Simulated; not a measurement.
**Ge2Pt (010): surface energy and levels**

This session takes Ge2Pt and sets out to cut the (010) surface, relax it and get its surface energy and levels.

Program: an electronic-structure code. Level of theory: DFT PBE, scalar-relativistic, plane waves, PAW. These are calculated values, not measurements.

1 further run of the same task is left out (set aside as unsound or not needed). Runs told in other sessions of the task aren't counted.

## Step 1: The starting structure

It takes space group Pnnm (No. 58, orthorhombic). Conventional cell: a = 5.825 Å, b = 6.273 Å, c = 2.998 Å, α = 90.00°, β = 90.00°, γ = 90.00°. Ge (site symmetry m) has 3 Pt at 2.54 to 2.57 Å and 1 Ge at 2.54 Å in its first shell of neighbours. Pt (site symmetry 2/m) has 6 Ge at 2.54 to 2.57 Å in its first shell of neighbours.

Structure file:

```
Ge Pt
1.0
     5.82482    0.00000    0.00000
     0.00000    6.27297    0.00000
     0.00000    0.00000    2.99810
Ge Pt
4 2
Direct
  0.16929 0.62766 0.00000
  0.83071 0.37234 0.00000
  0.33071 0.12766 0.50000
  0.66929 0.87234 0.50000
  0.00000 0.00000 0.00000
  0.50000 0.50000 0.50000
```

It is the result of an earlier relaxation at this level (volume 18.26 Å³/atom; gap on the mesh: none (metal)).

## Step 2: Bulk reference on the slab's mesh

File input.yaml:

```yaml
crystal:
  lattice:
    - [2.9980981587, 0.0, 0.0]
    - [0.0, 5.8248247689, 0.0]
    - [0.0, 0.0, 6.2729746605]
  atoms:
    - { symbol: Ge, position: [0.0, 0.8307149226, 0.6276623235] }
    - { symbol: Ge, position: [0.0, 0.1692850774, 0.3723376765] }
    - { symbol: Ge, position: [0.5, 0.6692850774, 0.1276623235] }
    - { symbol: Ge, position: [0.5, 0.3307149226, 0.8723376765] }
    - { symbol: Pt, position: [0.0, 0.0, 0.0] }
    - { symbol: Pt, position: [0.5, 0.5, 0.5] }
basis:
  ecutwfc: 420
kpoints:
  mp_grid: { grid: [12, 6, 6] }
hamiltonian:
  xc: pbe
scf:
  occupations: { method: gaussian, width: 0.1 }
output:
  forces: true
  stress: true
  eigenvalues: true
```

Launch:

```console
$ dft run input.yaml --threads 4 --pin off --max-ram 9216MiB --backend cpu --events-out ev --progress --plain --runs-dir out
```

Log, shortened:

```text
Warning: RAYON_NUM_THREADS=4 ignored (pool sized by the plan → 4); use --threads N
[...]
Pseudopotentials: kind: paw
Pseudopotential: Ge, paw, valence charge 14, recommended cutoff 420 eV (normal), Ge.paw
Pseudopotential: Pt, paw, valence charge 18, recommended cutoff 420 eV (normal), Pt.paw
Functional definition: PBE
[...]
Crystal: 6 atoms, lattice volume = 109.547 Å³
Basis set: ecut = 420 eV, 2109 PW (Γ), exchange–correlation on 48×80×90 points (8 copies of the dense FFT grid, shifted against one another)
Bands: 56, of which v1, the nominal top of the filled ones, is band 46 counted from 1 (45 counted from 0)
Symmetry: 8 space group operations
Space group: Pnnm (ITA 58), of the structure as read, at distance tolerance 4.8e-5 Å
k-points: 112 of 432
[...]
SCF iter   1: F=—  HF=-42228.008953 eV  |F-HF|=—  |Δ(HF+E_count)|=         —  Δρ=2.73e-3  dr2=3.09e-3  ethr=1.77e-3  ⟨swp⟩=5.7  Hψ=21070  notcnv=0  defer=49
[...]
SCF iter   6: F=-42228.011613 eV  HF=-42228.011613 eV  |F-HF|=1.68e-8  |Δ(HF+E_count)|=   3.14e-8  Δρ=5.29e-6  dr2=3.86e-8  ethr=1.09e-10  ⟨swp⟩=7.8  Hψ=23271  notcnv=0
[...]
SCF converged after 6 iterations
Free energy (F): -42228.011613 eV
[...]
E sigma→0 (E₀):  -42228.006103 eV
Entropy (-TS):   -0.011021 eV (-1.837 meV/atom)
Fermi energy:    13.620006 eV
[...]
--- Forces (eV/Å), atoms counted from 1 ---
  atom   1  Ge     0.00000000     0.00090989    -0.00016136
  atom   2  Ge    -0.00000000    -0.00090989     0.00016136
  atom   3  Ge    -0.00000000    -0.00090989    -0.00016136
  atom   4  Ge     0.00000000     0.00090989     0.00016136
  atom   5  Pt     0.00000000     0.00000000     0.00000000
  atom   6  Pt     0.00000000     0.00000000     0.00000000
[...]
--- Stress (GPa, compression-positive) ---
        0.006559       0.000000      -0.000000
        0.000000      -0.000790       0.000000
       -0.000000       0.000000      -0.004625
  P = ⅓ Tr σ = 0.0004 GPa (0.004 kbar)
--- Band table (eV; the first three rows and the last of 112) ---
[...]
```

It took 5.9 s on 4 threads of Arm Neoverse V2, shared host; peak memory 0.77 GiB.

Bulk reference and slab share their plane, in-plane mesh and smearing. Its energy with the smearing taken to zero: -7038.0010 eV/atom.

## Step 3: The (010) slab

Planes are indexed in the bulk's conventional cell (Pnnm (No. 58)), a = 5.825 Å, b = 6.273 Å, c = 2.998 Å, α = 90.00°, β = 90.00°, γ = 90.00°.

The slab is a (010) slab, 11.0 Å thick as cut, with 15 Å of vacuum; its outer planes are Ge (top) and Ge (bottom).

The slab as cut. Layers, bottom to top:

```csv
plane,atoms per cell,height over the lowest (Å)
1,Ge,0.00
2,Pt,0.80
3,Ge,1.60
4,Ge,3.14
5,Pt,3.94
6,Ge,4.74
7,Ge,6.27
8,Pt,7.07
9,Ge,7.87
10,Ge,9.41
11,Pt,10.21
12,Ge,11.01
```

## Step 4: Single point on the unrelaxed (010) slab

A dipole layer in the vacuum cancels the field that periodic copies would set up if the slab's two faces differ.

File input.yaml:

```yaml
crystal:
  lattice:
    - [2.9980981587, 0.0, 0.0]
    - [0.0, 5.8248247689, 0.0]
    - [0.0, 0.0, 26.0111070318]
  atoms:
    - { symbol: Ge, position: [0.0, 0.1692850774, 0.2883383622] }
    - { symbol: Pt, position: [0.5, 0.5, 0.319126076] }
    - { symbol: Ge, position: [0.0, 0.8307149226, 0.3499137899] }
    - { symbol: Ge, position: [0.5, 0.3307149226, 0.4089209782] }
    - { symbol: Pt, position: [0.0, 0.0, 0.439708692] }
    - { symbol: Ge, position: [0.5, 0.6692850774, 0.4704964059] }
    - { symbol: Ge, position: [0.0, 0.1692850774, 0.5295035941] }
    - { symbol: Pt, position: [0.5, 0.5, 0.560291308] }
    - { symbol: Ge, position: [0.0, 0.8307149226, 0.5910790218] }
    - { symbol: Ge, position: [0.5, 0.3307149226, 0.6500862101] }
    - { symbol: Pt, position: [0.0, 0.0, 0.680873924] }
    - { symbol: Ge, position: [0.5, 0.6692850774, 0.7116616378] }
basis:
  ecutwfc: 420
kpoints:
  mp_grid: { grid: [12, 6, 1] }
hamiltonian:
  xc: pbe
scf:
  occupations: { method: gaussian, width: 0.1 }
output:
  forces: true
  eigenvalues: true
  write_density: true
  write_potential: true
  elf: true
  volumetric_format: npy
efield:
  axis: 3
  dipole_correction: true
  ramp_width: 0.04
```

Launch:

```console
$ dft run input.yaml --threads 4 --pin off --max-ram 9216MiB --backend cpu --events-out ev --progress --plain --runs-dir out
```

Log, shortened:

```text
Warning: RAYON_NUM_THREADS=4 ignored (pool sized by the plan → 4); use --threads N
[...]
[... 4 set-up lines as earlier in the session ...]
[...]
Crystal: 12 atoms, lattice volume = 454.242 Å³
Basis set: ecut = 420 eV, 8755 PW (Γ), exchange–correlation on 48×80×360 points (8 copies of the dense FFT grid, shifted against one another)
Bands: 111, of which v1, the nominal top of the filled ones, is band 92 counted from 1 (91 counted from 0)
Symmetry: 2 space group operations
k-points: 28 of 72 (time reversal used)
[...]
SCF iter   1: F=—  HF=-84453.715671 eV  |F-HF|=—  |Δ(HF+E_count)|=         —  Δρ=3.10e-3  dr2=6.84e-2  ethr=1.77e-3  p=0.000 e·Å  D=5.53e-14 V/Å  ΔV_dip=-0.00 eV  dr2_dipole=4.16e-8  V_vac-E_F(+/−)=4.56/4.56 eV  ⟨swp⟩=6.6  Hψ=11603  notcnv=0  defer=81
[...]
WARN: The output density's exchange-correlation potential varies sharply where the density is thin. Do not read a vacuum level from v_tot or v_xc, or from such a field of the output density. On a cell that repeats whose density bears no net charge and no dipole along the vacuum's axis use [...]
SCF converged after 8 iterations
Free energy (F): -84453.706415 eV
[...]
E sigma→0 (E₀):  -84453.691427 eV
Entropy (-TS):   -0.029976 eV (-2.498 meV/atom)
Fermi energy:    4.305776 eV
Dipole field:    D = 0.000000 V/Å  (p = 0.000000 e·Å, saw-weighted, corrected)
Work function:   Φ+ = 4.5536 eV   Φ− = 4.5536 eV
Levels:          The Fermi level and band energies are counted from a zero that moves with the ramp; work functions are not
[...]
--- Forces (eV/Å), atoms counted from 1 ---
  atom   1  Ge     0.00000000     0.46215875     0.16626453
  atom   2  Pt     0.00000000    -0.32869533     0.47220670
  atom   3  Ge     0.00000000    -0.22457337    -0.25867976
  atom   4  Ge     0.00000000     0.00625812    -0.25151508
  atom   5  Pt    -0.00000000    -0.07113789    -0.01010173
  atom   6  Ge    -0.00000000     0.15600362    -0.06710917
  atom   7  Ge    -0.00000000     0.15600347     0.06710917
  atom   8  Pt    -0.00000000    -0.07113778     0.01010171
[...]
--- Band table (eV; the first three rows and the last of 28) ---
[...]
```

It took 45 s on 4 threads of Arm Neoverse V2, shared host; peak memory 1.9 GiB.

From the log: work function 4.55 eV.

Density in a lattice plane of the grid's cell (edges 5.82 and 26.01 Å, at 0.000 of the third edge), which holds Ge and Pt.

Ten even steps from ' ' (-0.01 e/Å³) to '@' (53.49 e/Å³):
```
            
            
            
            
            
..          
            
          ++
            
            
..          
            
          @@
  ==        
            
            
            
            
            
            
```
Columns run along the first of these edges and rows up along the second, over one cell in 6 and 20 even steps from the bottom left corner. Atoms in the plane (fractional): Ge at (0.17, 0.29), Ge at (0.83, 0.35), Pt at (0.00, 0.44), Ge at (0.17, 0.53), Ge at (0.83, 0.59), Pt at (0.00, 0.68).

ELF in the same plane.

Values, 12 rows by 6 columns:
```
0.00 0.00 0.00 0.00 0.00 0.00
0.00 0.00 0.00 0.00 0.01 0.00
0.15 0.08 0.01 0.09 0.24 0.20
0.66 0.29 0.39 0.10 0.20 0.34
0.54 0.24 0.19 0.21 0.41 0.02
0.46 0.39 0.33 0.09 0.15 0.17
0.60 0.29 0.39 0.10 0.13 0.31
0.58 0.29 0.29 0.25 0.44 0.08
0.75 0.54 0.54 0.12 0.04 0.06
0.02 0.04 0.02 0.00 0.00 0.00
0.00 0.00 0.00 0.00 0.00 0.00
0.00 0.00 0.00 0.00 0.00 0.00
```
Columns run along the first of these edges and rows up along the second, over one cell in 6 and 12 even steps from the bottom left corner. Atoms in the plane (fractional): Ge at (0.17, 0.29), Ge at (0.83, 0.35), Pt at (0.00, 0.44), Ge at (0.17, 0.53), Ge at (0.83, 0.59), Pt at (0.00, 0.68).

Both are smooth fields of the valence electrons: close to the nuclei they are not physical.

Maxima of ELF outside the ion cores: 0.78 beside Ge, off the lines to its neighbours, 1.5 Å from Ge; 0.74 on the Ge–Ge line, 1.2 Å from Ge; 0.54 on the Ge–Pt line, 1.1 Å from Ge.

(Continued in part 2 of 2.)
